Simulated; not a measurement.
Crystal: AlAs.

```
As Al
1.0
     0.00000    2.83040    2.83040
     2.83040    0.00000    2.83040
     2.83040    2.83040    0.00000
As Al
1 1
Direct
  0.75000 0.75000 0.75000
  0.00000 0.00000 0.00000
```

Base run:

- Program: an electronic-structure code
- Functional: rPW86-PBE
- Potentials or basis: built-in PAW
- Cutoff: 420 eV (not typed: the program's choice for these potentials)
- k mesh: 8 × 8 × 8
- Occupations: fermi-dirac, width 0.05 eV
- Spin: no spin polarisation

Its results: band gap on the k mesh 1.58 eV, indirect (least direct gap 2.00 eV); pressure 4.7 GPa.

Question: The run is repeated on the same cell with these changes: functional from rPW86-PBE to PBE; cutoff from 420 eV (not typed: the program's choice for these potentials) to 500 eV. What comes out?

Answer: Band gap on the k mesh 1.44 eV, indirect (least direct gap 2.05 eV); pressure 2.6 GPa.

Caveats: the PAW data sets come from PBE, with cores solved anew for the run's functional, which leaves a small shift of forces and pressure (some runs).

Wall time of the runs with 2 atoms in the input: PBE single point, 3.8 s; rPW86-PBE band structure, 8.9 s. They ran on 2 threads of Intel Xeon at 2.5 GHz (Skylake/Cascade Lake). The times give a sense of scale, and aren't a controlled comparison. The hosts were shared, and the program was a development build.
